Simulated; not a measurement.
# SnPt: properties at the relaxed cell

The task here is to estimate one member of a computed series from the others.

Computed with an electronic-structure code (DFT PBE, scalar-relativistic, plane waves, PAW, unless a step's input says otherwise).

### The structure to begin with

It takes space group P6_3/mmc (No. 194, hexagonal). The conventional cell has a = 4.185 Å, b = 4.185 Å, c = 5.510 Å, α = 90.00°, β = 90.00°, γ = 120.00°. Around Sn (site symmetry -6m2) lie 6 Pt at 2.78 Å. Pt (site symmetry -3m) is surrounded by 2 Pt at 2.76 Å and 6 Sn at 2.78 Å.

Structure file:

```xyz
4
Lattice="4.1849 0.0000 0.0000 -2.0924 3.6242 0.0000 0.0000 0.0000 5.5101" Properties=species:S:1:pos:R:3 pbc="T T T"
Sn    0.0000    2.4161    1.3775
Sn    2.0924    1.2081    4.1326
Pt    0.0000    0.0000    0.0000
Pt    0.0000    0.0000    2.7551
```

It is the result of an earlier relaxation at this level (volume 20.89 Å³/atom; gap on the mesh: none (metal)).

Set-up of the first run:

Input file input.yaml:

```yaml
crystal:
  lattice:
    - [4.18486804, 0.0, 0.0]
    - [-2.09243402, 3.6242020341, 0.0]
    - [0.0, 0.0, 5.5101335717]
  atoms:
    - { symbol: Sn, position: [0.3333333333, 0.6666666667, 0.25] }
    - { symbol: Sn, position: [0.6666666667, 0.3333333333, 0.75] }
    - { symbol: Pt, position: [0.0, 0.0, 0.0] }
    - { symbol: Pt, position: [0.0, 0.0, 0.5] }
basis:
  ecutwfc: 420
kpoints:
  mp_grid: { grid: [12, 12, 8] }
  band_path:
    path:
      - [[0.0, 0.0, 0.0], [0.5, 0.0, 0.0], [0.33333333, 0.33333333, 0.0], [0.0, 0.0, 0.0], [0.0, 0.0, 0.5], [0.5, 0.0, 0.5], [0.33333333, 0.33333333, 0.5], [0.0, 0.0, 0.5]]
      - [[0.5, 0.0, 0.5], [0.5, 0.0, 0.0]]
      - [[0.33333333, 0.33333333, 0.5], [0.33333333, 0.33333333, 0.0]]
    npoints: 14
hamiltonian:
  xc: pbe
scf:
  occupations: { method: gaussian, width: 0.1 }
  n_extra_bands: 10
output:
  forces: true
  stress: true
  eigenvalues: true
  populations: true
  dos: { projected: true, de: 0.02, nscf_kmesh: { grid: [18, 18, 12] } }
  bader: true
  write_density: true
  write_potential: true
  elf: true
  volumetric_format: npy
```

Launch:

```sh
$ dft run input.yaml --threads 1 --pin off --max-ram 2560MiB --backend cpu --events-out ev --progress --plain --runs-dir out
```

Steps of the session up to this table: Electronic structure at the relaxed geometry; Back to the database's cell; Volume × 0.97; Volume × 1.03; The cell scaled to 0.94 of its volume; The cell scaled to 1.06 of its volume; Volume × 0.91; Volume × 1.10; Point at V/V0 = 0.88.

One table of the session follows, with a row left open; its other results are not shown here.

It belongs to the step «Energy against volume». 

```
volume (Å³/atom)  energy above the lowest point (meV/atom)  pressure (GPa)
          18.386                                     153.9           22.53
          19.012                                         ?               ?
          19.639                                      33.3            9.14
          20.266                                       7.7            4.11
          20.893                                       0.0           -0.04
          21.520                                       7.1           -3.45
          22.146                                      26.3           -6.23
          22.982                                      66.8           -9.17
```

**Question.** Estimate the row for volume (Å³/atom) = 19.012.

Worked estimate for «energy above the lowest point (meV/atom)». A straight line through the neighbours (18.386, 153.9) and (19.639, 33.3) gives 153.9 + (33.3 − 153.9) × (19.012 − 18.386) / (19.639 − 18.386) = 93.6; a parabola fitted to 3 rows on both sides gives 82.1.

As computed: energy above the lowest point (meV/atom): 80.5; pressure (GPa): 15.21. In «energy above the lowest point (meV/atom)» the line misses by +13.1 and the parabola by +1.6.

Wall times with 4 atoms in the input, where recorded: PBE fixed-volume relaxation (7 runs), 22 to 29 s each; PBE single point (2 runs), 6.7 to 47 s each; PBE cell relaxation, 33 s. They ran on one thread of AMD EPYC 9R45 (Zen 5). The times give a sense of scale, and aren't a controlled comparison. The hosts were shared, and the program was a development build.
